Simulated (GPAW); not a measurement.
Here is a GPAW 26.7.0 calculation.

run.py

```python
from ase import Atoms
from ase.dft.bandgap import bandgap
from ase.io import write
from ase.units import GPa
from gpaw import GPAW, PW, setup_paths

setup_paths.insert(0, '.')

atoms = Atoms(['Cr', 'B', 'B'],
              cell=[[2.97, 0.0, 0.0],
                    [-1.485, 2.5720954492, 0.0],
                    [0.0, 0.0, 3.07]],
              scaled_positions=[[0.0, 0.0, 0.0],
                                [0.6666666667, 0.3333333333, 0.5],
                                [0.3333333333, 0.6666666667, 0.5]],
              pbc=True)
atoms.set_initial_magnetic_moments([3.0, 0.0, 0.0])

calc = GPAW(mode=PW(800),
            xc='PBEsol',
            kpts={'size': (8, 8, 6), 'gamma': True},
            occupations={'name': 'fermi-dirac', 'width': 0.05},
            setups={'Cr': ':d,4.0'},
            nbands=16,
            convergence={'density': 1e-05, 'energy': 1e-05},
            maxiter=150,
            txt='gpaw.txt')
atoms.calc = calc
energy = atoms.get_potential_energy()
forces = atoms.get_forces()
stress = atoms.get_stress()
calc.write('gs.gpw')
write('result.traj', atoms)
print(f'Energy: {energy:.6f} eV')
print('Forces (eV/A):')
print(forces.round(4))
print('Stress (GPa):', (stress / GPa).round(3))
print('Moments:', calc.get_magnetic_moments().round(3))
print('Fermi level:', round(calc.get_fermi_level(), 4), 'eV')
print(f'Gap: {bandgap(calc)[0]:.4f} eV, direct: {bandgap(calc, direct=True)[0]:.4f} eV')

path = atoms.cell.bandpath('GMKGALHA,LM,KH', npoints=60, eps=1e-4)
bs_calc = calc.fixed_density(kpts=path, symmetry='off', nbands=25,
                             convergence={'bands': 'CBM+6.0', 'eigenstates': 1e-6}, txt='bands.txt')
bs = bs_calc.band_structure()
bs.write('bs.json')
print(f'Gap on the path: {bandgap(bs_calc)[0]:.4f} eV')
```

Potentials or basis: PAW data sets generated in the run's folder for this functional, pw.

Run with:

```console
$ gpaw-setup -f PBEsol B Cr
$ OMP_NUM_THREADS=1 python run.py
```

(1) What does it give for the band gap along the path?

(2) What does it give for the site moments?

(3) Estimate the net moment.

## Answers

(1) none (metal or under the smearing width).

(2) Cr +2.86; B -0.05 μB.

(3) 2.69 μB per cell.

Caveat: a cell with one magnetic atom can't hold antiferromagnetic order, which such compounds often take; the U is typed as a test and isn't derived for this compound.

Cost: the PBEsol+U band structure behind this (3 atoms in its input) took 56 s of wall time on one thread of Arm Neoverse V2. The host was shared with other jobs.
